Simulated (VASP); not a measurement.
# Nb2N: single point with PBE

Crystal: Nb2N.

```
Nb N
1.0
     3.15742    0.00000    0.00000
    -1.57871    2.73441    0.00000
     0.00000    0.00000    4.85669
Nb N
2 1
Direct
  0.66667 0.33333 0.25242
  0.33333 0.66667 0.74758
  0.00000 0.00000 0.50000
```

The cell comes from a database or a generator and needn't be the stable form of this composition.

```
Program             : VASP 6.6.1
Task                : single point
Functional          : PBE
Potentials or basis : VASP PAW PBE potentials, release 64 (Nb_sv, N)
Cutoff              : 520 eV
k mesh              : 9 × 9 × 6
Occupations         : gaussian, width 0.1 eV
Spin                : no spin polarisation
```

```
Pressure               : -4.0 GPa
Largest force          : 0.305 eV/Å
Band gap on the k mesh : none (metal or under the smearing width)
```

Forces on the atoms (eV/Å):
```
Nb   0.000  0.000  0.305
Nb   0.000  0.000 -0.305
N    0.000  0.000  0.000
```

Stress tensor (GPa, compression positive):
```
-4.48  0.00  0.00
 0.00 -4.48  0.00
 0.00  0.00 -3.01
```

Levels at points of the mesh, in eV from the Fermi level:
| k point | band 12 | band 13 | band 14 | band 15 | band 16 | band 17 | band 18 | band 19 |
| --- | --- | --- | --- | --- | --- | --- | --- | --- |
| (0.00, 0.00, 0.00) | -5.72 | -3.31 | -0.41 | -0.32 | -0.32 | 0.07 | 0.07 | 0.66 |
| (0.00, 0.00, 0.50) | -5.87 | -1.95 | -1.78 | -1.09 | -1.09 | 1.75 | 1.75 | 1.87 |

Wall time 77 s on 1 thread of Intel(R) Xeon(R) Platinum 8488C (Sapphire Rapids), on a shared host, peak memory 0.17 GiB.
